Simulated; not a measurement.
Independent-particle absorption of LiAlH₄ (P2_1/c, a = 4.669 Å, b = 6.891 Å, c = 7.857 Å, α = 90.00°, β = 112.33°, γ = 90.00°), no local fields or excitons, 0.1 eV broadening. The calculation used an electronic-structure code, DFT PBE+D3(BJ), scalar-relativistic, plane waves, PAW.

Plane waves to 420 eV, a k mesh through Γ of 6×4×4 on the computed 24-atom cell and Gaussian smearing (0.02 eV); no spin polarisation. The spectrum is summed on a 9×6×6 mesh.

```
CELL_PARAMETERS angstrom
4.66928 0.00000 -0.02920
0.00000 6.89149 0.00000
-2.93982 0.00000 7.28679
ATOMIC_POSITIONS crystal
Li 0.49999 0.48929 0.80501
Li 0.50001 0.98929 0.69499
Li 0.50001 0.51071 0.19499
Li 0.49999 0.01071 0.30501
Al 0.09836 0.19648 0.91952
Al 0.90164 0.69648 0.58048
Al 0.90164 0.80352 0.08048
Al 0.09836 0.30352 0.41952
H 0.73218 0.23527 0.79782
H 0.26782 0.73527 0.70218
H 0.26782 0.76473 0.20218
H 0.73218 0.26473 0.29782
H 0.26673 0.41216 0.95829
H 0.73327 0.91216 0.54171
H 0.73327 0.58784 0.04171
H 0.26673 0.08784 0.45829
H 0.14215 0.11762 0.12450
H 0.85785 0.61762 0.37550
H 0.85785 0.88238 0.87550
H 0.14215 0.38238 0.62450
H 0.27747 0.06146 0.82803
H 0.72253 0.56146 0.67197
H 0.72253 0.93854 0.17197
H 0.27747 0.43854 0.32803
```

photon energy (eV), ε2,zz and a bar:
```
      0.0       0.00
      0.4       0.00
      0.8       0.00
      1.2       0.00
      1.6       0.00
      2.0       0.00
      2.4       0.00
      2.8       0.00
      3.2       0.00
      3.6       0.00
      4.0       0.00
      4.4       0.00
      4.8       0.11
      5.2       1.62 #####
      5.6       4.65 ###############
      6.0       7.40 #######################
      6.4       9.48 ##############################
      6.8       9.13 #############################
      7.2       7.27 #######################
      7.6       5.49 #################
      8.0       4.20 #############
      8.4       3.25 ##########
      8.8       2.87 #########
      9.2       2.90 #########
      9.6       2.64 ########
     10.0       2.30 #######
     10.4       1.87 ######
     10.8       1.53 #####
     11.2       1.23 ####
     11.6       1.07 ###
     12.0       0.94 ###
     12.4       0.80 ###
     12.8       0.72 ##
     13.2       0.66 ##
     13.6       0.56 ##
     14.0       0.51 ##
```

The strongest peak lies near 6.6 eV. ε∞ (xx, yy, zz) = 3.6, 3.8, 3.6.

Cost: 1 run of about 4.7 core-minutes, on AMD EPYC 9R45 (Zen 5) (shared hosts).